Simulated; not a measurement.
Li4HN:

```
CELL_PARAMETERS angstrom
-2.43825 2.43825 4.93845
2.43825 -2.43825 4.93845
2.43825 2.43825 -4.93845
ATOMIC_POSITIONS crystal
N 0.00000 0.00000 0.00000
N 0.75000 0.25000 0.50000
Li 0.78710 0.29870 0.89960
Li 0.63750 0.03710 0.98840
Li 0.39910 0.88750 0.10040
Li 0.04870 0.64910 0.01160
Li 0.96290 0.95130 0.60040
Li 0.11250 0.21290 0.51160
Li 0.35090 0.36250 0.39960
Li 0.70130 0.60090 0.48840
H 0.50000 0.50000 0.00000
H 0.25000 0.75000 0.50000
```

* Program: an electronic-structure code
* Task: single point
* Functional: PBE
* Potentials or basis: all-electron LAPW, scalar-relativistic
* Cutoff: 263 eV (chosen from the basis error)
* Basis error allowed: 0.001 eV/atom
* k mesh: 8 × 8 × 8
* Occupations: fermi-dirac, width 0.05 eV
* Spin: no spin polarisation

On this cell: pressure -0.4 GPa; largest force 0.059 eV/Å; band gap on the k mesh 2.07 eV, indirect (least direct gap 2.44 eV).

The same run follows on a disturbed copy (atoms moved at random, drawn with an rms of 0.05 Å):

```
N Li H
1.0
    -2.43825    2.43825    4.93845
     2.43825   -2.43825    4.93845
     2.43825    2.43825   -4.93845
N Li H
2 8 2
Direct
  0.99901 0.99345 0.00182
  0.75466 0.24508 0.50321
  0.79972 0.30445 0.91927
  0.63560 0.03498 0.97920
  0.39614 0.88126 0.10009
  0.04228 0.64944 0.00429
  0.95836 0.94645 0.60346
  0.11493 0.20449 0.51049
  0.34057 0.35288 0.38706
  0.69979 0.59466 0.49062
  0.50162 0.50358 0.00141
  0.25354 0.74713 0.49416
```

Problem. What changes?

Solution. The energy moves by +4.5 meV/atom; pressure -0.2 GPa; largest force 0.339 eV/Å; band gap on the k mesh 2.08 eV, indirect (least direct gap 2.45 eV).

Forces in eV/Å, atoms in the order of the input:
```
N    0.001 -0.131  0.264
N    0.033 -0.204 -0.079
Li   0.015 -0.297  0.076
Li   0.103  0.093 -0.244
Li  -0.032  0.149  0.128
Li  -0.016  0.266 -0.211
Li  -0.148 -0.056  0.151
Li   0.101  0.043 -0.100
Li   0.080  0.292  0.149
Li  -0.084 -0.214  0.056
H   -0.055  0.094 -0.085
H    0.003 -0.035 -0.104
```

Stress tensor (GPa, compression positive):
```
-0.12  0.00  0.04
 0.00 -0.27 -0.15
 0.04 -0.15 -0.29
```

A k mesh can miss the band edges.

Cost: of two timed runs behind this (PBE single point; inputs of 12 atoms), the shorter took 23 s of wall time and the longer 2 min, on 8 threads of Intel Xeon at 2.5 GHz (Skylake/Cascade Lake). Launch command: `dft run input.yaml --threads 8 --pin off --max-ram 24576MiB --backend cpu --events-out ev --progress --plain --runs-dir out`. The hosts were shared with other jobs. The program was a development build.
